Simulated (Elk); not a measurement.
Core levels of Ca

```xyz
1
Lattice="-2.2450 2.2450 2.0975 2.2450 -2.2450 2.0975 2.2450 2.2450 -2.0975" Properties=species:S:1:pos:R:3 pbc="T T T"
Ca    0.0000    0.0000    0.0000
```

The conventional cell has a = 4.490 Å, b = 4.490 Å, c = 4.195 Å, α = 90.00°, β = 90.00°, γ = 90.00°. Ca (atom 1) has 10 Ca at 3.81 to 4.20 Å as nearest neighbours.

Structure from Materials Project entry mp-166 (possibly hypothetical), not relaxed further.

All numbers below come from Elk 11.2.3 with local patches, DFT, PBE, all-electron APW+lo, Dirac cores, scalar-relativistic bands.

The runs use a Γ-centred 9×9×9 k mesh, Fermi–Dirac smearing of 0.0544 eV, R·Kmax = 8 on the mean sphere radius, lmax = 10, no spin polarisation; local orbitals for empty d or f shells were added to the species files; no run of a second program bears this one out, and levels, gaps and moments can depend on Elk's basis and start.

Levels are Kohn–Sham eigenvalues in eV below the Fermi level. Cores are solved by the Dirac equation on point nuclei, without Breit or QED terms; the bands are scalar-relativistic. These are initial-state values: measured binding energies are usually larger (except deep s levels of the heaviest atoms), while splittings and shifts carry over better.

Ca (sphere radius 2.40 bohr, 18.10 e inside): 1s 3943.8, 2s 409.12, 2p1/2 331.96, 2p3/2 328.27

Q: What are the spin–orbit splittings of the core shells of Ca?

A: 2p 3.7 eV.

Time and hardware: the Elk run behind this took 30 s of wall time on one thread of Arm Neoverse V2. The command was `OMP_NUM_THREADS=1 elk`. The host was shared with other jobs, which can slow a run.
